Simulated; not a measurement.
Crystal: EuAl2Ge2.

```
Eu Ge Al
1.0
     4.21400    0.00000    0.00000
    -2.10700    3.64943    0.00000
     0.00000    0.00000    7.32000
Eu Ge Al
1 2 2
Direct
  0.00000 0.00000 0.00000
  0.66667 0.33333 0.73160
  0.33333 0.66667 0.26840
  0.66667 0.33333 0.36170
  0.33333 0.66667 0.63830
```

| Property | Result |
| --- | --- |
| Program | unnamed code |
| Task | relaxation of cell and atoms |
| Functional | PBE |
| Dispersion | D4 |
| Potentials or basis | built-in PAW |
| Cutoff | 420 eV (not typed: the program's choice for these potentials) |
| k mesh | 7 × 7 × 4 |
| Occupations | fermi-dirac, width 0.05 eV |
| Spin | collinear spin, ferromagnetic start |
| Starting moments | [7.0, 0.0, 0.0, 0.0, 0.0] μB |

At the start: volume 22.51 Å³/atom.

Question: Where does the relaxation end?

Answer: It ends after 5 steps and the volume is 21.52 Å³/atom (-4.4 %); space group P-3m1 (No. 164, to 0.05 Å); moment 6.83 μB per cell.

The path:
```tsv
step	energy change (eV)	largest force (eV/Å)	volume (Å³)
1	0.0000	0.3543	112.57
2	-0.0938	0.0441	106.26
3	-0.0971	0.0203	107.74
4	-0.0973	0.0039	107.62
5	-0.0959	0.0039	107.62
```

Final structure:
```
Eu Ge Al
1.0
     4.21294    0.00000    0.00000
    -2.10647    3.64851    0.00000
     0.00000    0.00000    7.00136
Eu Ge Al
1 2 2
Direct
  0.00000 0.00000 0.00000
  0.66667 0.33333 0.73891
  0.33333 0.66667 0.26109
  0.66667 0.33333 0.36746
  0.33333 0.66667 0.63254
```

Caveat: the plane-wave basis is chosen anew once the cell has moved, so the energies of steps on either side of that aren't comparable; without U or exact exchange the f levels are misplaced, which can close gaps and shift moments and volumes.

Run time: the PBE+D4 cell relaxation behind this (5 atoms in its input) needed 14 s (wall time) on 2 threads of AMD EPYC 9R45 (Zen 5), with a peak memory of 0.59 GiB. Command: `dft run input.yaml --threads 2 --pin off --max-ram 5632MiB --backend cpu --events-out ev --progress --plain --runs-dir out`. The host was shared with other jobs. The program was a development build.
